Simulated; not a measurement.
## LaN under changes of volume

One of the cells (21.938 Å³/atom); the others are scaled copies at fixed shape and fractional positions:

```
La N
1.0
     4.13622    0.00000    0.00000
    -2.06811    3.58207    0.00000
     0.00000    0.00000    5.92259
La N
2 2
Direct
  0.66667 0.33333 0.49755
  0.33333 0.66667 0.99755
  0.66667 0.33333 0.91245
  0.33333 0.66667 0.41245
```

The cell comes from a database or a generator and needn't be the stable form of this composition.

```yaml
Program: an electronic-structure code
Functional: r2SCAN
Potentials_or_basis: built-in PAW
Cutoff: "500 eV (not typed: the program's choice for these potentials)"
k_mesh: 8 × 8 × 5
Occupations: fermi-dirac, width 0.05 eV
Spin: no spin polarisation
```

```tsv
volume (Å³/atom)	energy over the lowest point (meV/atom)	pressure (GPa)	gap on the mesh (eV)	largest force (eV/Å)
20.621	28.51	7.1	1.34	0.131
21.060	12.61	4.6	1.38	0.093
21.499	3.31	2.3	1.42	0.057
21.938	0.00	0.2	1.45	0.023
22.376	2.12	-1.7	1.47	0.009
22.815	?	?	?	?
23.254	20.72	-5.0	1.51	0.068
```

Q: What does the run at 22.815 Å³/atom give?

A: Energy over the lowest point 9.18 meV/atom; pressure -3.4 GPa; gap on the mesh 1.49 eV; largest force 0.040 eV/Å.

Worked out: A Birch-Murnaghan fit of order 3 (a polynomial in V^(-2/3)) to the other rows has its minimum at 21.98 Å³/atom with B0 = V·E''(V) = 98 GPa and B' = 3.8 at fixed shape and positions, which overstates the stiffness. It gives 9.18 meV/atom at 22.815 Å³/atom, against the run's 9.18, and -dE/dV = -3.4 GPa, against -3.4. A parabola through the other rows of the gap, of slope 0.93 eV per unit of ln V there, gives 1.49 eV, against the run's 1.49.

Energies are extrapolated to zero smearing.

Caveats: the magnetic or orbital state may not be the lowest; odd divisions of the mesh miss points on the zone boundary, where band edges often lie, so the gap on the mesh can be too wide; spin-orbit coupling is left out, which moves the levels of the heavy elements; the PAW data sets come from PBE, with cores solved anew for the run's functional, which leaves a small shift of forces and pressure.

A mesh can miss the band edges.

Run times: 7 timed runs behind this (r2SCAN single point; inputs of 4 atoms) needed 8.9 to 9.8 s of wall time each (median 9.5 s), on 2 threads of Arm Neoverse V1. Launch command: `dft run input.yaml --threads 2 --pin off --max-ram 5632MiB --backend cpu --events-out ev --progress --plain --runs-dir out`. The hosts were shared with other jobs. The program was a development build.
